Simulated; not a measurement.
The system is CaF3.

```
Ca F
1.0
    -1.89941    1.89941    3.22268
     1.89941   -1.89941    3.22268
     1.89941    1.89941   -3.22268
Ca F
1 3
Direct
  0.00000 0.00000 0.00000
  0.50000 0.50000 0.00000
  0.25000 0.75000 0.50000
  0.75000 0.25000 0.50000
```

The cell comes from a database or a generator and needn't be the stable form of this composition.

Program: an electronic-structure code. Alike in all runs: potentials or basis built-in PAW; no spin polarisation; cell as given; k mesh 6 × 6 × 6; smearing fermi-dirac 0.05 eV; the mesh is coarse, so values aren't converged. Hardware: 2 threads of Intel(R) Xeon(R) 6975P-C (Granite Rapids), on a shared host.

Order these runs on this cell by their wall time, lowest first.
A. task band structure; level HSE06; cutoff (eV) 420; points for each segment of the path 4
B. task band structure; level LDA; cutoff (eV) 420; points for each segment of the path 14
C. task single point; level r2SCAN0; cutoff (eV) 500

B (2 s), C (42 s), A (160 s).

Caveats: all runs use coarse meshes; an odd number of electrons without spin polarisation forces a metal; a magnetic or distorted state may lie lower.
